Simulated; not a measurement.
Runs of the program on LaN. Symmetry: P4/nmm, No. 129, tetragonal system. Conventional cell: a = 4.458 Å, b = 4.458 Å, c = 3.756 Å, α = 90.00°, β = 90.00°, γ = 90.00°. Around La (site symmetry 4mm) lie 4 N at 2.44 Å. N (site symmetry -4m2) is surrounded by 4 La at 2.44 Å. The cell comes from a database or a generator and needn't be the stable form of this composition.

```csv
task,level,cell,k mesh,cutoff (eV),points for each segment of the path,gap on the mesh (eV),pressure (GPa),relaxed volume (Å³/atom),largest force (eV/Å)
band structure,r2SCAN,as given,6 × 6 × 7,500,14,2.01,-0.9,-,0.02
band structure,LDA,as given,6 × 6 × 7,420,14,1.63,(c),-,0.24
relaxation of cell and atoms,HSE06,relaxed,4 × 4 × 4,420,-,2.41,-,18.29,-
relaxation of cell and atoms,PBE0,relaxed,4 × 4 × 4,420,-,(b),-,18.27,-
band structure,PBE0,as given,4 × 4 × 6,420,4,(d),-,-,(a)
```

Alike in all rows: potentials or basis built-in PAW; no spin polarisation; smearing fermi-dirac 0.05 eV.

Estimate the missing entries.

(a) 0.19; (b) 3.10; (c) -6.7; (d) 3.14.

Caveats: spin-orbit coupling is left out, which moves the levels of the heavy elements; the PAW data sets come from PBE, with cores solved anew for the run's functional, which leaves a small shift of forces and pressure; the magnetic or orbital state may not be the lowest (some runs); the plane-wave basis is chosen anew once the cell has moved, so the energies of steps on either side of that aren't comparable (some runs).

A k mesh can miss the band edges, and the runs leave out spin-orbit coupling on La.

Not every run made on this cell is shown here.

Time and hardware: 5 timed runs behind this (inputs of 4 atoms) took 16 s to 3.4 min of wall time each (median 59 s), on 1 to 2 threads of various AMD EPYC, Arm Neoverse and Intel Xeon processors, plus one NVIDIA H100 GPU for 2 of the runs. For example: r2SCAN band structure, 16 s on 2 threads; PBE0 cell relaxation, 3.4 min on 2 threads. Each time covers all that its run computed. The hosts were shared, so the times are rough. The program was a development build.
